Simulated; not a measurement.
SrGaGeH, single run

Launch command:

```bash
dft run input.yaml --threads 1 --pin off --max-ram 2560MiB --backend cpu --events-out ev --progress --plain --runs-dir out
```

input.yaml:

```yaml
crystal:
  lattice:
    - [4.27893, 0.0, 0.0]
    - [-2.139465, 3.705666, 0.0]
    - [0.0, 0.0, 5.035985]
  atoms:
    - { symbol: Sr, position: [0.0, 0.0, 0.0] }
    - { symbol: H, position: [0.6667, 0.3333, 0.9056] }
    - { symbol: Ge, position: [0.3333, 0.6667, 0.4402] }
    - { symbol: Ga, position: [0.6667, 0.3333, 0.5585] }
  symmetry: { tolerance: 0.0003 }
kpoints:
  mp_grid: { grid: [5, 5, 4], shift: [0, 0, 0] }
magnetization:
  spin_polarized: false
scf:
  occupations: { method: gaussian, width: 0.0965 }
hamiltonian:
  pseudopotentials: { kind: paw }
  xc: pbe
  dispersion: d3bjatm
basis:
  ecutwfc: 420
output:
  forces: true
  stress: true
  eigenvalues: true
```

Origin of the cell: a database entry, scaled a little.

Output (shortened):

```
Warning: the atoms were moved onto the symmetric positions of the space group found under crystal.symmetry.tolerance 3.0e-4 (fractional; no operation is sought that the atoms, as they stand i […]
Pseudopotentials: kind: paw
Pseudopotential: Sr, paw, valence charge 10, recommended cutoff 420 eV (normal), Sr.paw
Pseudopotential: H, paw, valence charge 1, recommended cutoff 420 eV (normal), H.paw
Pseudopotential: Ge, paw, valence charge 14, recommended cutoff 420 eV (normal), Ge.paw
Pseudopotential: Ga, paw, valence charge 13, recommended cutoff 420 eV (normal), Ga.paw
Functional definition: PBE
  exchange = pbe_x(kappa = kappa, mu = beta*pi^2/3)
  correlation = pbe_c(beta = beta)
Crystal: 4 atoms, lattice volume = 79.852 Å³
Basis set: ecut = 420 eV, 1523 PW (Γ), exchange–correlation on 60×60×72 points (8 copies of the dense FFT grid, shifted against one another)
Bands: 23, of which v1, the nominal top of the filled ones, is band 19 counted from 1 (18 counted from 0)
[… 11 lines left out …]
Initial density: superposition of atomic densities (neutral atoms: chi_scale 0, normalization atom), corrected by the library's trained network
Functional: x = pbe(κ = 0.804, μ = 0.219515), c = pbe(β = 0.066725)
SCF iter   1: F=—  HF=-11640.888641 eV  Δρ=1.94e-3  dr2=3.48e-3
SCF iter   2: F=—  HF=-11640.888466 eV  Δρ=1.12e-3  dr2=1.24e-3
SCF iter   3: F=—  HF=-11640.888476 eV  Δρ=5.13e-4  dr2=1.86e-4
SCF iter   4: F=—  HF=-11640.888353 eV  Δρ=1.44e-4  dr2=3.12e-5
SCF iter   5: F=—  HF=-11640.888337 eV  Δρ=5.69e-5  dr2=3.64e-6
SCF iter   6: F=—  HF=-11640.888338 eV  Δρ=2.74e-5  dr2=6.19e-7
SCF iter   7: F=-11640.888338 eV  HF=-11640.888338 eV  Δρ=8.63e-6  dr2=5.15e-8
SCF 1 converged in 7 iterations: F = -11640.888338 eV  dr2 = 5.15e-8
SCF converged after 7 iterations
Free energy (F): -11640.888338 eV
Harris-Foulkes:  -11640.888338 eV  (|F-HF|=4.26e-8)
Internal energy: -11640.888166 eV  (E = F + TS)
E sigma→0 (E₀):  -11640.888252 eV
Entropy (-TS):   -0.000172 eV (-0.043 meV/atom)
Fermi energy:    8.395033 eV
--- Per-component energies (eV) ---
  E_band       = -291.109460
  E_kinetic    = 485.505003
  E_local      = -5377.458928  (includes V_loc(G=0)·N_el)
  E_nonlocal   = 1044.771197
  E_hartree    = 2308.419018
  E_xc         = -327.326640
  E_vxc        = -296.808741  (∫ρ·V_xc dr)
  E_paw        = -6702.884018  (= ΣΔE_a)
  E_vpaw       = -763.957543  (= ΣTr[D̂ρ^β])
  E_aug_tail   = -0.001030  (compensation charges beyond the density's cutoff)
  E_ewald      = -3071.003240
  E_disp       = -0.909527  (pairwise vdW)
  E_smearing   = -0.000172  (= −TS)
  Σ components = -11640.888338   (vs F -11640.888338, Δ=0.00e0)
--- Forces (eV/Å), atoms counted from 1 ---
  atom   1  Sr     0.000000     0.000000     0.037180
  atom   2  H      0.000000     0.000000     0.073985
  atom   3  Ge     0.000000     0.000000    -0.092438
  atom   4  Ga     0.000000    -0.000000    -0.018706
  max |Σ_I F_I| component: 2.17e-5 eV/Å
--- Stress (GPa, compression-positive) ---
       -2.637531       0.000000      -0.000000
        0.000000      -2.637531      -0.000000
       -0.000000      -0.000000      -2.330528
  P = ⅓ Tr σ = -2.5352 GPa (-25.352 kbar)
```

Caveats: the k mesh is coarse if the cell is a metal.

Time: 2.6 s on 1 thread of Intel(R) Xeon(R) Platinum 8488C (Sapphire Rapids), with other jobs on the host, peak memory 0.42 GiB, from the program's own first density.
